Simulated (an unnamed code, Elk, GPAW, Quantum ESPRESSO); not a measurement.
Cost and result for the band gap of TiO2

```yaml
crystal:
  lattice:
    - [4.59984, 0.00000, 0.00000]
    - [0.00000, 4.59984, 0.00000]
    - [0.00000, 0.00000, 2.95921]
  atoms:
    - { symbol: Ti, position: [0.00000, 0.00000, 0.50000] }
    - { symbol: Ti, position: [0.50000, 0.50000, 0.00000] }
    - { symbol: O, position: [0.30432, 0.30432, 0.50000] }
    - { symbol: O, position: [0.19568, 0.80432, 0.00000] }
    - { symbol: O, position: [0.80432, 0.19568, 0.00000] }
    - { symbol: O, position: [0.69568, 0.69568, 0.50000] }
```

| rung | level | program and potentials | cutoff (eV) | k mesh | core time | chip | band gap (eV) | miss (eV) | notes |
| --- | --- | --- | --- | --- | --- | --- | --- | --- | --- |
| GGA | PBE | unnamed code, unnamed-code PAW (files of its older set among them) | 930 | 6 × 6 × 9 | 15 s | AMD EPYC 9R45 Zen 5 | (a) | ? | - |
| GGA + U (4 eV) | PBE+U (Ti d U = 4 eV) | GPAW, GPAW PAW data sets (gpaw-data 1.2.1) | 800 | 4 × 4 × 7 | - | Intel Xeon 6975P-C Granite Rapids | 2.52 | -0.53 | - |
| GGA + U (8 eV) | PBE+U (Ti d U = 8 eV) | GPAW, GPAW PAW data sets (gpaw-data 1.2.1) | 800 | 4 × 4 × 7 | - | Intel Xeon 6975P-C Granite Rapids | 3.25 | +0.20 | - |
| GGA | revPBE | GPAW, the program's PAW data sets (release 1.2.1) made for this functional | 800 | 6 × 6 × 9 | - | Intel Xeon 6975P-C Granite Rapids | 1.90 | -1.15 | - |
| LDA | LDA | Quantum ESPRESSO, GBRV 1.5 LDA | 612 | 6 × 6 × 9 | - | Intel Xeon Platinum 8259CL Skylake/Cascade Lake | 1.78 | -1.27 | - |
| GGA | PBEsol | Elk, all-electron APW+lo | - | 6 × 6 × 9 | - | Intel Xeon Skylake/Cascade Lake | 1.82 | -1.23 | - |
| LDA | LDA | Elk, all-electron APW+lo | - | 6 × 6 × 9 | - | Intel Xeon Skylake/Cascade Lake | (b) | ? | - |

Times are single runs on shared hosts, so they are rough; meshes, cutoffs and the tasks' sizes weigh on the time. Task: band structure. All rows: no spin polarisation. Gaps are the least found on the k mesh or the band path, and a mesh can miss the band edges. Meshes differ between rows, which moves values too. All levels ran on this one cell, unrelaxed unless noted. Meshes are those of the run's cell of 6 atoms unless a note names another. Misses use the values as printed. Runs on faulty files, with rough fits or with known faults for this quantity aren't shown. No row holds spin-orbit coupling.

Measured: 3.05 eV (arxiv:2112.05953). The runs are for a static lattice.

Q: Estimate the values left out from the other rows.

A: (a) 1.86 eV, miss -1.19; (b) 1.76 eV, miss -1.29.

Quantum ESPRESSO was version 7.5.
